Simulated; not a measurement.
# VO2: relaxation and properties, part 2 of 4

This session takes VO2 and sets out to find the equilibrium cell and see whether it has a gap, which orbitals make up the states near it and how charge is shared.

DFT PBE, scalar-relativistic, plane waves, PAW.

## (4) Relaxing cell and atoms

Input file input.yaml:

```yaml
crystal:
  lattice:
    - [4.5808705668, 0.0, 0.0]
    - [0.0, 4.5783545413, 0.0]
    - [0.0, 0.0, 2.8413078881]
  atoms:
    - { symbol: V, position: [0.0, 0.0, 0.5], spin: 0.92 }
    - { symbol: V, position: [0.5, 0.5, 0.0], spin: 0.92 }
    - { symbol: O, position: [0.2999588904, 0.2997697959, 0.5] }
    - { symbol: O, position: [0.7000411096, 0.7002302041, 0.5] }
    - { symbol: O, position: [0.2000411096, 0.7997697959, 0.0] }
    - { symbol: O, position: [0.7999588904, 0.2002302041, 0.0] }
basis:
  ecutwfc: 420
kpoints:
  mp_grid: { grid: [8, 8, 12] }
hamiltonian:
  xc: pbe
scf:
  occupations: { method: gaussian, width: 0.1 }
output:
  forces: true
  stress: true
  eigenvalues: true
  populations: true
  write_density: true
  write_potential: true
  elf: true
  volumetric_format: npy
magnetization:
  spin_polarized: true
relax:
  adjacent_minimum: "off"
  f_tol: 0.005
  max_steps: 80
  cell: { stress_tol: 0.05 }
```

Launch:

```sh
dft run input.yaml --threads 1 --pin off --max-ram 2560MiB --backend cpu --events-out ev --progress --plain --runs-dir out
```

Output:

```text
Warning: RAYON_NUM_THREADS=1 ignored (pool sized by the plan → 1); use --threads N
Engine: dft, aarch64-unknown-linux-gnu
Pseudopotentials: kind: paw
Pseudopotential: V, paw, valence charge 13, recommended cutoff 420 eV (normal), V.paw
Pseudopotential: O, paw, valence charge 6, recommended cutoff 420 eV (normal), O.paw
Functional definition: PBE
  parameter kappa = 0.804
  parameter beta = 0.06672455060314922
  exchange = pbe_x(kappa = kappa, mu = beta*pi^2/3)
  correlation = pbe_c(beta = beta)
Crystal: 6 atoms, lattice volume = 59.590 Å³
Basis set: ecut = 420 eV, 1153 PW (Γ), exchange–correlation on 64×64×40 points (8 copies of the dense FFT grid, shifted against one another)
Bands: 32, of which v1, the nominal top of the filled ones, is band 25 counted from 1 (24 counted from 0)
Symmetry: 8 space group operations
Space group: Pnnm (ITA 58), of the structure as read, at distance tolerance 3.9e-5 Å
Magnetic group: BNS 58.393 (UNI 491), of the structure as read, at distance tolerance 3.9e-5 Å
k-points: 175 of 768
Non-local potential: V, projectors of the file, l = 0: 3, l = 1: 2, l = 2: 3, l = 3: 1
Non-local potential: O, projectors of the file, l = 0: 2, l = 1: 2, l = 2: 1
PAW form: soft (Blöchl's): semilocal exchange-correlation on the pseudo side does not see the compensation charge
PAW one-centre angular grid: V, 590 points (default); XC on 64 Gauss nodes
PAW one-centre angular grid: O, 110 points (default); XC on 64 Gauss nodes
Initial density: superposition of atomic densities (chi_scale 0.1, normalization cell, long waves kept (reshape's long-wave potential 0.00 eV rms))
Starting moments: Σ|m| = 1.84 μB on 2 of 6 sites
Initial wavefunctions: pseudopotential atomic-orbital guess
Functional: x = pbe(κ = 0.804, μ = 0.2195149727645171), c = pbe(β = 0.06672455060314922)
iter 1 solved again at ethr=2.90e-3 eV; its pass at ethr=3.10e-3 eV (dr2=1.45e0 eV) is discarded
SCF iter   1: F=—  HF=-8099.275815 eV  |F-HF|=—  |Δ(HF+E_count)|=         —  Δρ=2.99e-2 (↑2.64e-2 ↓2.99e-2)  dr2=1.46e0  dr2_m=7.20e-2  M=1.825 μB ∫|m|=1.994 μB  β_m=0.30  ethr=2.90e-3  ⟨swp⟩=1.0  Hψ=52461  notcnv=0
Mixer restart at iter 1: flushing history
preconditioner: auto → Kerker (q_TF=auto, 2.650 Å⁻¹)  [metal: Δε(μ)=0.003 eV  Ē_g=9.675 eV  σ=0.100 eV  W_gap=0.02  n_scr=18 (ndim 8)  ℏωp=28.0 eV  f_vac=0.000  D(μ)=4.33/eV (n_scr^D=46)]
spin=Collinear: Kerker preconditioning applied to the charge; magnetization (m = ρ↑ − ρ↓) channel mixes plain (no charge-response kernel on spin).
SCF iter   2: F=—  HF=-8098.678330 eV  |F-HF|=—  |Δ(HF+E_count)|=   5.97e-1  Δρ=2.21e-2 (↑2.21e-2 ↓2.05e-2)  dr2=8.03e-1  dr2_m=5.07e-2  M=1.872 μB ∫|m|=2.067 μB  β_m=0.56  ethr=2.90e-3  ⟨swp⟩=2.0  Hψ=13409  notcnv=0
SCF iter   3: F=—  HF=-8098.778170 eV  |F-HF|=—  |Δ(HF+E_count)|=   9.98e-2  Δρ=9.96e-3 (↑9.96e-3 ↓9.06e-3)  dr2=2.28e-1  dr2_m=1.15e-2  M=1.964 μB ∫|m|=2.231 μB  β_m=0.69  ethr=1.61e-3  ⟨swp⟩=2.0  Hψ=17834  notcnv=0  defer=45
SCF iter   4: F=—  HF=-8098.729353 eV  |F-HF|=—  |Δ(HF+E_count)|=         —  Δρ=4.34e-3 (↑3.24e-3 ↓4.34e-3)  dr2=2.91e-2  dr2_m=1.39e-3  M=2.000 μB ∫|m|=2.400 μB  β_m=0.69  ethr=4.56e-4  ⟨swp⟩=2.6  Hψ=21896  notcnv=0  defer=287
Mixer restart at iter 4: flushing history
SCF iter   5: F=—  HF=-8098.750471 eV  |F-HF|=—  |Δ(HF+E_count)|=   2.11e-2  Δρ=2.25e-3 (↑1.79e-3 ↓2.25e-3)  dr2=1.03e-2  dr2_m=3.73e-4  M=2.000 μB ∫|m|=2.416 μB  β_m=0.85  ethr=5.81e-5  ⟨swp⟩=2.3  Hψ=17759  notcnv=0  defer=452
SCF iter   6: F=—  HF=-8098.758569 eV  |F-HF|=—  |Δ(HF+E_count)|=   8.10e-3  Δρ=4.92e-4 (↑4.92e-4 ↓4.74e-4)  dr2=7.16e-4  dr2_m=2.56e-6  M=2.000 μB ∫|m|=2.433 μB  β_m=0.92  ethr=2.07e-5  ⟨swp⟩=2.0  Hψ=16324  notcnv=0  defer=452
SCF iter   7: F=—  HF=-8098.759286 eV  |F-HF|=—  |Δ(HF+E_count)|=   7.18e-4  Δρ=3.11e-4 (↑2.49e-4 ↓3.11e-4)  dr2=2.41e-4  dr2_m=1.35e-6  M=2.000 μB ∫|m|=2.435 μB  β_m=0.96  ethr=1.43e-6  ⟨swp⟩=2.0  Hψ=15909  notcnv=0  defer=452
SCF iter   8: F=—  HF=-8098.759314 eV  |F-HF|=—  |Δ(HF+E_count)|=   2.77e-5  Δρ=2.87e-4 (↑2.87e-4 ↓1.75e-4)  dr2=9.09e-5  dr2_m=2.46e-6  M=2.000 μB ∫|m|=2.433 μB  β_m=0.83  ethr=4.81e-7  ⟨swp⟩=2.5  Hψ=19396  notcnv=0  defer=452
SCF iter   9: F=—  HF=-8098.759195 eV  |F-HF|=—  |Δ(HF+E_count)|=   1.19e-4  Δρ=7.12e-5 (↑7.12e-5 ↓2.42e-5)  dr2=2.90e-6  dr2_m=7.17e-7  M=2.000 μB ∫|m|=2.433 μB  β_m=0.91  ethr=1.82e-7  ⟨swp⟩=2.0  Hψ=17008  notcnv=0  defer=452
SCF iter  10: F=—  HF=-8098.759196 eV  |F-HF|=—  |Δ(HF+E_count)|=   1.58e-6  Δρ=1.29e-5 (↑1.29e-5 ↓7.25e-6)  dr2=2.09e-7  dr2_m=7.30e-9  M=2.000 μB ∫|m|=2.432 μB  β_m=0.96  ethr=5.79e-9  ⟨swp⟩=2.3  Hψ=17718  notcnv=0  defer=452
SCF iter  11: F=—  HF=-8098.759197 eV  |F-HF|=—  |Δ(HF+E_count)|=   7.89e-8  Δρ=1.89e-6 (↑1.89e-6 ↓1.82e-6)  dr2=6.45e-9  dr2_m=1.06e-10  M=2.000 μB ∫|m|=2.432 μB  β_m=0.98  ethr=4.18e-10  ⟨swp⟩=2.5  Hψ=19122  notcnv=0  defer=452
SCF iter  12: F=-8098.759197 eV  HF=-8098.759197 eV  |F-HF|=4.44e-10  |Δ(HF+E_count)|=   6.58e-9  Δρ=7.43e-7 (↑4.70e-7 ↓7.43e-7)  dr2=9.05e-10  dr2_m=2.11e-11  M=2.000 μB ∫|m|=2.432 μB  ethr=1.29e-11  ⟨swp⟩=7.1  Hψ=59887  notcnv=0
SCF 1 converged in 12 iterations: F = -8098.759197 eV  dr2 = 9.05e-10
relax step   1: F+E_penalty+E_count = -8098.75919652 eV  Δ(F+E_penalty+E_count) = +0.000e0 eV  max|allowed force component| = 1.015e-2 eV/Å  Δτ_max = 0.0000 Å  P = +0.080 GPa  Ω = 59.590 Å³  (12 SCF iters, dr2 threshold 1.00e-7 eV, accepted)
[... 14 lines left out ...]
relax step   2: F+E_penalty+E_count = -8098.75920866 eV  Δ(F+E_penalty+E_count) = -1.214e-5 eV  max|allowed force component| = 1.270e-2 eV/Å  Δτ_max = 0.0003 Å  P = +0.019 GPa  Ω = 59.608 Å³  energy of the carried Pulay correction = -9.465e-5 eV  (5 SCF iters, dr2 threshold 2.09e-7 eV, accepted)
[... 10 lines left out ...]
relax step   3: F+E_penalty+E_count = -8098.75917530 eV  Δ(F+E_penalty+E_count) = +3.336e-5 eV  max|allowed force component| = 6.011e-3 eV/Å  Δτ_max = 0.0006 Å  P = -0.001 GPa  Ω = 59.624 Å³  energy of the carried Pulay correction = -1.737e-4 eV  (5 SCF iters, dr2 threshold 2.91e-8 eV, accepted)
[... 10 lines left out ...]
relax step   4: F+E_penalty+E_count = -8098.75914974 eV  Δ(F+E_penalty+E_count) = +2.556e-5 eV  max|allowed force component| = 2.787e-4 eV/Å  Δτ_max = 0.0005 Å  P = +0.001 GPa  Ω = 59.630 Å³  energy of the carried Pulay correction = -2.084e-4 eV  (5 SCF iters, dr2 threshold 2.26e-9 eV, accepted)
[... 11 lines left out ...]
relax step   5: F+E_penalty+E_count = -8098.75933978 eV  Δ(F+E_penalty+E_count) = -1.900e-4 eV  max|allowed force component| = 2.709e-4 eV/Å  Δτ_max = 0.0000 Å  P = +0.008 GPa  Ω = 59.630 Å³  stress off target by 1.65e-2 GPa  SCF on the basis re-selected at this cell (its energy is not comparable with the rows above)  (6 SCF iters)
basis re-selected at this cell: Δ(F+E_penalty+E_count) = -1.900e-4 eV, ΔP = +0.006 GPa vs the last step (what re-selecting the basis moved, of the pressure what is left beyond the Pulay correction that the steps carried, after the strain that the cell walked since its last selection, with what the two solves' SCF thresholds leave and, on support functions, any second-order correction that the steps lacked; it is no measure of the basis error at this ecutwfc). This SCF's stress stands 1.65e-2 GPa from its target on what of the cell is left free (relax.cell.stress_tol is 5.00e-2 GPa) and its largest allowed force component is 2.71e-4 eV/Å (relax.f_tol is 5.00e-3 eV/Å): within both
SCF converged after 6 iterations
Magnetization: 1.9997 μB (25.9998 up, 24.0002 down)
Absolute magnetization: 2.4314 μB (∫|ρ↑−ρ↓|, with the PAW one-centre terms)
Spin contamination: 0.0410 ħ² per cell (⟨S²⟩ above its minimum at these occupations)
Per-site moments (μB) at R_I (Å): [(0.8329500237590346, 0.7929152596442324), (0.8329500237590337, 0.7929152596442323), (-0.04736342583555497, 0.7929152596442323), (-0.04736342583555498, 0.7929152596442324), (-0.04736342583555494, 0.7929152596442325), (-0.047363425835554876, 0.7929152596442324)]
Free energy (F): -8098.759340 eV
Harris-Foulkes:  -8098.759340 eV  (|F-HF|=3.18e-11)
Internal energy: -8098.743741 eV  (E = F + TS)
E sigma→0 (E₀):  -8098.751541 eV
Entropy (-TS):   -0.015598 eV (-2.600 meV/atom)
Fermi energy:    10.844236 eV
--- Per-component energies (eV) ---
  E_band       = -451.621777
  E_kinetic    = 1369.109212
  E_local      = -3589.265789  (includes V_loc(G=0)·N_el)
  E_nonlocal   = 91.921863
  E_hartree    = 1455.134504
  E_xc         = -555.167723
  E_vxc        = -706.232573  (∫ρ·V_xc dr)
  E_paw        = -2851.387345  (= ΣΔE_a)
  E_vpaw       = -527.433730  (= ΣTr[D̂ρ^β])
  E_aug_tail   = 0.010388  (compensation charges beyond the density's cutoff)
  E_ewald      = -4019.098851
  E_smearing   = -0.015598  (= −TS)
  E_closure    = 0.000000  (closes the sum)
  Σ components = -8098.759340   (vs F -8098.759340, Δ=0.00e0)
--- Forces (eV/Å), atoms counted from 1 ---
  atom   1  V      0.00000000     0.00000000     0.00000000
  atom   2  V      0.00000000     0.00000000     0.00000000
  atom   3  O     -0.00002441     0.00027093    -0.00000000
  atom   4  O      0.00002441    -0.00027093     0.00000000
  atom   5  O      0.00002441     0.00027093    -0.00000000
  atom   6  O     -0.00002441    -0.00027093     0.00000000
  max |Σ_I F_I| component: 6.31e-30 eV/Å
--- Stress (GPa, compression-positive) ---
        0.011039      -0.000000       0.000000
       -0.000000       0.016513       0.000000
        0.000000       0.000000      -0.004960
  P = ⅓ Tr σ = 0.0075 GPa (0.075 kbar)
--- Band table (eV; the first three rows and the last of 350) ---
  k-point 0 ↑: bands = ["-55.2180", "-55.2095", "-29.0431", "-29.0430", "-28.9625", "-28.9606", "-28.9606", "-28.9437", "-9.1428", "-7.7188", "-7.2372", "-7.2370", "3.1062", "3.7154", "4.1275", "5.4982", "5.4983", "6.4494", "6.4504", "7.4512", "8.8001", "8.9227", "8.9230", "9.3161", "9.8249", "10.0570", "10.5102", "10.5103", "10.6199", "12.6227", "12.7356", "14.8807"]
[... 3 lines left out ...]
--- Relaxed structure (4 steps of the walk, 4 accepted, 1 SCFs on fresh bases) ---
  F+E_penalty+E_count = -8098.75933978 eV   max|allowed force component| = 2.709e-4 eV/Å   (the final SCF, on the basis selected at the relaxed cell)
  cell:  # Å, volume = 59.6302 Å³
    - [4.583793691124912, 1.9199158147620113e-33, -9.317238512815642e-34]
    - [1.918861308401844e-33, 4.583236596892628, 8.367225227055706e-21]
    - [-5.779063803644031e-34, 5.192665361471019e-21, 2.838371647338977]
  atoms:
    - { symbol: V, position: [7.88934589815957e-21, 1.9734203680697088e-21, 0.49999999999999994] }
    - { symbol: V, position: [0.5, 0.49999999999999994, 1.316553672920962e-36] }
    - { symbol: O, position: [0.30003967237749396, 0.29994273232934393, 0.49999999999999994] }
    - { symbol: O, position: [0.699960327622506, 0.7000572676706561, 0.49999999999999994] }
    - { symbol: O, position: [0.19996032762250607, 0.7999427323293438, 1.5468843499646544e-20] }
    - { symbol: O, position: [0.800039672377494, 0.20005726767065612, -1.5468843499646538e-20] }
--- Löwdin populations: 6 sites ---
  site symbol       q [e]    m [muB]
     0      V     11.6433     1.1146
     1      V     11.6433     1.1146
     2      O      6.6382    -0.0614
     3      O      6.6382    -0.0614
     4      O      6.6382    -0.0614
     5      O      6.6382    -0.0614
  spilling = 0.003211 (of n_electrons = 50.000000)
```

It took 3.8 min on 1 thread of Arm Neoverse V1, shared host; peak memory 0.72 GiB.

The steps of the relaxation:

```csv
step,E - E(step 1) (eV/cell),largest force component (eV/Å),pressure (GPa),volume (Å³)
1,0.0000,0.0101,0.08,59.59
2,0.0000,0.0127,0.02,59.61
3,0.0000,0.0060,0.00,59.62
4,0.0000,0.0003,0.00,59.63
5,-0.0001,0.0003,0.01,59.63
```

Step 1 is the start. Step 5 repeats the geometry before it on a plane-wave basis chosen anew for that cell, so its energy need not be comparable with the rows above.

|  | before | after | change |
| --- | --- | --- | --- |
| a (Å) | 4.581 | 4.584 | +0.1 % |
| b (Å) | 4.578 | 4.583 | +0.1 % |
| c (Å) | 2.841 | 2.838 | -0.1 % |
| volume (Å³/atom) | 9.93 | 9.94 | +0.1 % |
| shortest distance (Å) | 1.923 | 1.922 | 0.0 % |
| space group (0.01 Å) | P4_2/mnm | P4_2/mnm | same |

Site by site:

| atom | moment in the atom's sphere (μB) | Löwdin electrons |
| --- | --- | --- |
| V1 | 0.83 | 11.64 |
| V2 | 0.83 | 11.64 |
| O3 | -0.05 | 6.64 |
| O4 | -0.05 | 6.64 |
| O5 | -0.05 | 6.64 |
| O6 | -0.05 | 6.64 |

The Löwdin counts miss 0.16 of the 50 electrons, which the atomic orbitals do not span, so they are no charges.

Density in a lattice plane of the grid's cell (edges 4.58 and 4.58 Å, at 0.000 of the third edge), which holds V and O.

Ten even steps from ' ' (0.04 e/Å³) to '@' (15.36 e/Å³):
```
                                                
      ..::::....                                
    ..::--==--::                                
    ..--======::..                              
    ..::--==--::..                              
      ..::::....                                
                      ......                    
                  ..::--==--::..                
                  ::==##%%##==::                
                  ::++%%@@%%++::                
                  ::==##%%##==::                
                  ..::--==--::..                
                      ......                    
                                  ....::::..    
                                ..::--==--::..  
                                ..::======--..  
                                  ::--==--::..  
                                  ....::::..    
                                                
                                                
```
Columns run along the first of these edges and rows up along the second, over one cell in 24 and 20 even steps from the bottom left corner. Atoms in the plane (fractional): V at (0.50, 0.50), O at (0.20, 0.80), O at (0.80, 0.20).

ELF in the same plane.

Values, 12 rows by 12 columns:
```
0.31 0.71 0.79 0.82 0.75 0.38 0.04 0.02 0.04 0.08 0.12 0.11
0.59 0.79 0.45 0.59 0.82 0.53 0.09 0.04 0.03 0.03 0.04 0.12
0.60 0.82 0.58 0.67 0.81 0.35 0.08 0.06 0.07 0.05 0.03 0.08
0.36 0.75 0.82 0.81 0.43 0.22 0.38 0.26 0.09 0.06 0.03 0.04
0.08 0.39 0.53 0.35 0.22 0.64 0.75 0.69 0.26 0.06 0.04 0.02
0.02 0.04 0.09 0.08 0.38 0.75 0.69 0.75 0.38 0.08 0.09 0.04
0.08 0.02 0.04 0.06 0.26 0.69 0.75 0.64 0.22 0.35 0.53 0.39
0.36 0.04 0.03 0.06 0.09 0.26 0.38 0.22 0.43 0.81 0.82 0.75
0.60 0.08 0.03 0.05 0.07 0.06 0.08 0.35 0.81 0.67 0.58 0.82
0.59 0.12 0.04 0.03 0.03 0.04 0.09 0.53 0.82 0.59 0.45 0.79
0.31 0.11 0.12 0.08 0.04 0.02 0.04 0.38 0.75 0.82 0.79 0.71
0.13 0.31 0.59 0.60 0.36 0.08 0.02 0.08 0.36 0.60 0.59 0.31
```
Columns run along the first of these edges and rows up along the second, over one cell in 12 and 12 even steps from the bottom left corner. Atoms in the plane (fractional): V at (0.50, 0.50), O at (0.20, 0.80), O at (0.80, 0.20).

Both are smooth fields of the valence electrons: close to the nuclei they are not physical.

Spin density (up less down) in a lattice plane of the grid's cell (edges 4.58 and 4.58 Å, at 0.000 of the third edge), which holds V and O.

Ten even steps from '0' (-0.09 e/Å³) to '9' (1.31 e/Å³):
```
000000000000000000000000
000000000000000000000000
000000000000000000000000
000000000000000000000000
000000000000000000000000
000000000001111100000000
000000000011222110000000
000000000113443211000000
000000011246875321000000
000000012358985321000000
000000012357864211000000
000000011234431100000000
000000001122211000000000
000000000111110000000000
000000000000000000000000
000000000000000000000000
000000000000000000000000
000000000000000000000000
000000000000000000000000
000000000000000000000000
```
Columns run along the first of these edges and rows up along the second, over one cell in 24 and 20 even steps from the bottom left corner. Atoms in the plane (fractional): V at (0.50, 0.50), O at (0.20, 0.80), O at (0.80, 0.20).

Maxima of ELF outside the ion cores: 0.83 in the shell around O, 0.6 Å from O.

(Part 2 of 4 ends here.)
